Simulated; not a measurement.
# FeN: what the functional changes, part 2 of 2

How much do pressure and electronic structure of FeN hang on the functional? The cell is held and solved under LDA, PBEsol, r²SCAN. Some runs scale the volume too.

Several functionals; a database cell (COD). The steps go on from the part before.

## Step 8: r²SCAN, LAPW

The input, input.yaml:

```yaml
crystal:
  lattice:
    - [0.0, 2.1535, 2.1535]
    - [2.1535, 0.0, 2.1535]
    - [2.1535, 2.1535, 0.0]
  atoms:
    - { symbol: Fe, position: [0.0, 0.0, 0.0], spin: 3.0 }
    - { symbol: "N", position: [0.75, 0.75, 0.75] }
magnetization:
  spin_polarized: true
kpoints:
  mp_grid: { grid: [13, 13, 13] }
  band_path:
    path:
      - [0.0, 0.0, 0.0]
      - [-0.5, -0.5, 0.0]
      - [-0.375, -0.375, 0.25]
      - [-0.375, 0.0, 0.375]
      - [0.0, 0.0, 0.0]
      - [0.0, 0.0, 0.5]
      - [-0.5, -0.25, 0.25]
      - [-0.5, -0.5, 0.0]
    npoints: 5
scf:
  occupations: { method: fermi_dirac, width: 0.05 }
hamiltonian:
  xc: r2scan
  pseudopotentials: { kind: all_electron, lapw: { basis_error: 0.0005 } }
output:
  forces: true
  stress: true
  eigenvalues: true
```

Output (excerpt; [...] marks lines left out):

```text
LAPW: plane waves up to 11.362 Å⁻¹, error target 5.0e-4 eV per atom; small_component_spin mean_spin; N in spheres of 0.824 Å, 7 of its electrons in bands, Dirac shells []; Fe in spheres of 1.041 Å, 22 of its electrons in bands, Dirac shells []
[...]
Pseudopotentials: kind: all_electron
Pseudopotential: Fe, LAPW, valence charge 22, Koelling and Harmon's equation, gaussian nucleus
Pseudopotential: N, LAPW, valence charge 7, Koelling and Harmon's equation, gaussian nucleus
Functional definition: r2SCAN
[...]
Crystal: 2 atoms, lattice volume = 19.974 Å³
Basis set: ecut = 491.85831567951135 eV, 531 PW (Γ), exchange–correlation at level 3
Bands: 20, of which v1, the nominal top of the filled ones, is band 15 counted from 1 (14 counted from 0)
Symmetry: 24 space group operations
Space group: F-43m (ITA 216), of the structure as read, at distance tolerance 2.7e-5 Å
Magnetic group: BNS 216.74 (UNI 1576), of the structure as read, at distance tolerance 2.7e-5 Å
k-points: 84 of 2197 (time reversal used)
[...]
WARN: the starting moments were not kept: the SCF closed with an absolute magnetisation of 1.9e-5 μB, where they sum to 3 μB in size (1 site). That is at most 0.1 of that sum. Measured as dr2_m measures the in/out step, that magnetisation stands 7.3e-11 eV from none, at or under the [...]
NSCF: frozen V_eff on 36 k-points
this state was not tested for a lower state beside it, because the mixer in use, unlike msr1, does not test its closes by its own steps (another_mixer; see scf.mixing.algorithm and scf.lower_state_search)
SCF converged after 31 iterations
Magnetization: -0.0000 μB (14.5000 up, 14.5000 down)
Absolute magnetization: 0.0000 μB (∫|ρ↑−ρ↓|)
Spin contamination: 0.0000 ħ² per cell (⟨S²⟩ above its minimum at these occupations)
Per-site moments (μB) at R_I (Å): [(-1.0619884619700315e-5, 1.0408750001020424), (4.190422656424886e-6, 0.8241106791572939)]
Free energy (F): -36131.418434 eV
[...]
E sigma→0 (E₀):  -36131.413939 eV
Entropy (-TS):   -0.008989 eV (-4.494 meV/atom)
Fermi energy:    13.808697 eV
[...]
--- Forces (eV/Å), atoms counted from 1 ---
  atom   1  Fe    -0.00000000     0.00000000    -0.00000000
  atom   2  N      0.00000000    -0.00000000     0.00000000
[...]
--- Stress (GPa, compression-positive) ---
      -19.521343       0.000000       0.000000
        0.000000     -19.521343      -0.000000
        0.000000      -0.000000     -19.521343
  P = ⅓ Tr σ = -19.5213 GPa (-195.213 kbar)
--- Band table (eV; the first three rows and the last of 168) ---
[... band rows left out ...]
[...]
```

Run time: 3.4 min. Hardware: 1 thread, shared host.

Read from it: pressure -19.52 GPa; no gap; the start moments died away.

## Step 9: r²SCAN, PAW

Changes to input.yaml since step 8:

```diff
@@ -27,3 +27,3 @@
   xc: r2scan
-  pseudopotentials: { kind: all_electron, lapw: { basis_error: 0.0005 } }
+  pseudopotentials: { kind: paw }
 output:
@@ -32 +32,2 @@
   eigenvalues: true
+  efg: { contact_densities: true }
```

Output (excerpt; [...] marks lines left out):

```text
[...]
Pseudopotentials: kind: paw
Pseudopotential: Fe, paw, valence charge 16, recommended cutoff 500 eV (meta_gga)
Pseudopotential: N, paw, valence charge 5, recommended cutoff 500 eV (meta_gga)
Functional definition: r2SCAN
[...]
Crystal: 2 atoms, lattice volume = 19.974 Å³
Basis set: ecut = 500 eV, 531 PW (Γ), exchange–correlation on 96×96×96 points (64 copies of the dense FFT grid, shifted against one another)
Bands: 16, of which v1, the nominal top of the filled ones, is band 11 counted from 1 (10 counted from 0)
Symmetry: 24 space group operations
Space group: F-43m (ITA 216), of the structure as read, at distance tolerance 2.7e-5 Å
Magnetic group: BNS 216.74 (UNI 1576), of the structure as read, at distance tolerance 2.7e-5 Å
k-points: 84 of 2197 (time reversal used)
[...]
Starting moments: Σ|m| = 3 μB on 1 of 2 sites
[...]
WARN: the starting moments were not kept: the SCF closed with an absolute magnetisation of 1.8e-5 μB, where they sum to 3 μB in size (1 site). That is at most 0.1 of that sum. Measured as dr2_m measures the in/out step, that magnetisation stands 2.1e-10 eV from none, at or under the [...]
--- Forces (eV/Å), atoms counted from 1 ---
  atom   1  Fe     0.00000000    -0.00000000    -0.00000000
  atom   2  N     -0.00000000    -0.00000000    -0.00000000
[...]
--- Stress (GPa, compression-positive) ---
      -19.509833      -0.000000       0.000000
       -0.000000     -19.509833      -0.000000
        0.000000      -0.000000     -19.509833
  P = ⅓ Tr σ = -19.5098 GPa (-195.098 kbar)
--- PAW observables at the nuclei: V_zz in 10²¹ V/m², potentials from the cell's mean, atoms counted from 1 ---
  atom   1  Fe V_zz =    -0.000000   η = 0.0000   by run symmetry: forbidden
            electrostatic potential = -3207.469789 V   contact ρ = 100476.611570 e/Å³   contact ρ_s (e/Å³): all electrons -0.000251, valence -0.000269
  atom   2  N  V_zz =    +0.000000   η = 0.0000   by run symmetry: forbidden
            electrostatic potential = -517.919058 V   contact ρ = 1412.663125 e/Å³   contact ρ_s (e/Å³): all electrons +0.000030, valence +0.000038
--- Band table (eV; the first three rows and the last of 168) ---
  k-point 0 ↑: bands = ["-76.9002", "-41.6029", "-41.6029", "-41.6029", "-4.0700", "8.0417", "8.0417", "8.0417", "12.3097", "12.3097", "17.5795", "17.6733", "17.6733", "17.6733", "30.0700", "30.0700"]
[...]
```

Wall time 44 s (1 thread, shared host).

This run gives: pressure -19.51 GPa; no gap; the start moments died away.

## Step 10: Functionals side by side

```
                        run  pressure (GPa)  SCF cycles, all passes
                  LDA, LAPW          -29.22                      12
                   LDA, PAW          -29.24                      12
               PBEsol, LAPW          -22.87                      12
                PBEsol, PAW          -22.74                      12
PBEsol, LAPW, volume × 1.04          -29.74                      13
 PBEsol, PAW, volume × 1.04          -29.65                      13
               r²SCAN, LAPW          -19.52                      31
                r²SCAN, PAW          -19.51                      32
```

## Step 11: Outcome

The summary covers parts 1 to 2.

| quantity | value |
| --- | --- |
| pressure, LDA (LAPW) | -29.22 GPa |
| pressure, PBEsol (LAPW) | -22.87 GPa |
| pressure, r²SCAN (LAPW) | -19.52 GPa |
| pressure, PBEsol, LAPW, volume × 1.04 | -29.74 GPa |

LAPW pressures run LDA (-29.2 GPa) < PBEsol (-22.9 GPa) < r²SCAN (-19.5 GPa); a lower pressure means a smaller equilibrium volume. Over the pairs set side by side here (LDA, PBEsol, PBEsol, r²SCAN), PAW stays within 0.13 GPa of LAPW.
